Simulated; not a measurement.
Zr2O: generalised stacking fault

Method: DFT PBEsol, scalar-relativistic, plane waves, PAW. Cutoff 420 eV, Γ-centred 10×10×5 k-points, Gaussian smearing of 0.15 eV. No spin polarisation. Energies are free energies at this smearing, counted from the undisturbed cell; pressure is positive in compression.

Reference structure (relaxed at this level; it needn't be the usual structure):

```
Zr O
1.0
     0.00000   -4.80029    0.00000
     0.00000    0.00000   -4.80029
     9.60058    0.00000    0.00000
Zr O
8 4
Direct
  0.75000 0.25000 0.06250
  0.75000 0.25000 0.56250
  0.75000 0.75000 0.31250
  0.75000 0.75000 0.81250
  0.25000 0.75000 0.06250
  0.25000 0.75000 0.56250
  0.25000 0.25000 0.31250
  0.25000 0.25000 0.81250
  0.00000 0.00000 0.93750
  0.00000 0.00000 0.43750
  0.50000 0.50000 0.18750
  0.50000 0.50000 0.68750
```

The cut lies on the cell's a–b face, a (1 0 0) plane (indices in the standard cell, whose axes needn't be the Cartesian ones shown) of area 23.04 Å², between layers 1.20 Å apart. Vector c is tilted by f times 1·a − 1·b (length 6.789 Å) with the atoms' Cartesian places fixed: one unrelaxed fault a cell. The cell is metallic on the mesh throughout.

```
     f  γ (mJ/m²) shear traction, the slope of γ along the slip (GPa)
0.0000          0                                                  0.0
0.1667       8845                                                175.8
0.3333          ?                                                    ?
0.5000         46                                                  0.0
```

Give the withheld values.

γ (mJ/m²) at f = 0.3333: 8447; shear traction, the slope of γ along the slip (GPa) at f = 0.3333: -174.4.

Cost: 4 runs of about 14 core-minutes in all, on Arm Neoverse V1 (shared hosts).